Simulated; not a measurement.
## Calculated coordination and ⁸⁷Sr quadrupole coupling for Sr2Bi2O5

Cell: a Materials Project structure (computed, not necessarily an observed phase).

Space group P2_1/m (No. 11); a = 7.4060, b = 6.2075, c = 7.6769 Å, β = 104.59°.

```
site  Wyckoff  site symmetry       x       y       z
 Sr1       2e              m  0.6049  0.2500  0.6493
 Sr3       2e              m  0.6313  0.2500  0.1576
 Bi5       2e              m  0.1130  0.2500  0.5363
 Bi7       2e              m  0.1292  0.2500  0.0240
  O9       2e              m  0.9897  0.7500  0.7495
 O10       4f              1  0.3118  0.4905  0.5717
 O15       4f              1  0.3262  0.0094  0.0905
```

One atom of each set is listed.

All values are calculated (DFT, PBE, plane waves and PAW, scalar-relativistic, 420 eV cutoff, Γ-centred 3×4×3 k-points, Fermi–Dirac smearing 0.02 eV), not measured.

Q(⁸⁷Sr) = 305.0 mb.

Question: Rank these Sr sites by |C_Q|, smallest first.
A. Sr1: 6 O at 2.52–2.58 Å
B. Sr3: 7 O at 2.57–2.72 Å

Answer: B (15.6 MHz, η = 0.47), A (56.1 MHz, η = 0.41).

Like point charges on the first shell alone (each adding as 1/d³) would give the same order.

Without spin–orbit coupling (the program notes it for Sr) the gradients can shift by some per cent, and by up to a factor of two, as the program warns.

The run behind this (18 atoms in its input) needed 68 s of wall time on one thread of Arm Neoverse V2. Launch command: `dft run input.yaml --threads 1 --pin off --max-ram 2560MiB --backend cpu --events-out ev --progress --plain --runs-dir out`. The host was shared, and the program was a development build.
